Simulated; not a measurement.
## SnClF: one atom moved along a line

These are results of DFT PBEsol, scalar-relativistic, plane waves, PAW, not measurements. Settings: plane waves to 420 eV, k-mesh 8×8×4 (Γ-centred), Gaussian smearing 0.05 eV. No spin polarisation. Energies are free energies at this smearing, counted from the undisturbed cell; pressure is positive in compression.

Reference structure (relaxed at this level; it needn't be the usual structure):

```
Sn Cl F
1.0
     3.97126    0.00000    0.00000
     0.00000    3.97126    0.00000
     0.00000    0.00000    7.24200
Sn Cl F
2 2 2
Direct
  0.00000 0.50000 0.79594
  0.50000 0.00000 0.20406
  0.50000 0.00000 0.65124
  0.00000 0.50000 0.34876
  0.50000 0.50000 0.00000
  0.00000 0.00000 0.00000
```

Atom 1 (Sn) is moved by x along the Cartesian unit vector (-0.802, 0.000, 0.597); the cell and all other atoms stay fixed.

x (Å), ΔE (meV/cell) and a bar:
```
  -0.3000       77.9 ###################
  -0.1800       27.1 #######
  -0.0600        3.0 #
   0.0000        0.0
   0.1200       14.7 ####
   0.2400       69.5 #################
   0.3000      120.5 ##############################
```

Cost: 7 runs of about 5.6 core-minutes in all, on Intel Xeon Processor @ 2.50GHz (Skylake/Cascade Lake) (shared hosts).